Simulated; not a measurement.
Runs of the program on Cu3N. It takes space group Pm-3m (No. 221, cubic). Conventional cell: a = 3.807 Å, b = 3.807 Å, c = 3.807 Å, α = 90.00°, β = 90.00°, γ = 90.00°. Cu (site symmetry 4/mmm) is surrounded by 2 N at 1.90 Å. N (site symmetry m-3m) is surrounded by 6 Cu at 1.90 Å.

| task | level | cell | k mesh | smearing | gap on the mesh (eV) | pressure (GPa) |
| --- | --- | --- | --- | --- | --- | --- |
| Born charges and dielectric tensor | PBE | as given | 7 × 7 × 7 | fixed | 0.97 | - |
| single point | PBE | as given | 7 × 7 × 7 | gaussian 0.021 eV | 0.97 | 1.8 |
| single point | PBE | as given | 7 × 7 × 7 | gaussian 0.012 eV | 0.97 | 1.8 |
| phonons | PBEsol | as given | 5 × 5 × 5 | fixed | (a) | - |
| relaxation of cell and atoms | PBE+D4 | relaxed | 7 × 7 × 7 | fermi-dirac 0.05 eV | 0.94 | 0.0 |

Alike in all rows: potentials or basis built-in PAW; no spin polarisation; cutoff (eV) 420.

Question: Estimate the missing entries.

Answer: (a) 1.37.

Caveats: odd divisions of the mesh miss points on the zone boundary, where band edges often lie, so the gap on the mesh can be too wide; the PAW data sets come from PBE, with cores solved anew for the run's functional, which leaves a small shift of forces and pressure (some runs); the plane-wave basis is chosen anew once the cell has moved, so the energies of steps on either side of that aren't comparable (some runs).

A k mesh can miss the band edges.

Timing: 5 timed runs behind this took 3.2 to 88 s of wall time each (median 12 s), on 2 threads of Intel Xeon at 2.5 GHz (Skylake/Cascade Lake). Among them: PBE single point (2 runs, 4 atoms), 3.2 to 4.9 s each; PBE+D4 cell relaxation (4 atoms), 12 s; PBEsol phonon run, 88 s. The times give a sense of scale, and aren't a controlled comparison. The hosts were shared with other jobs. The program was a development build.
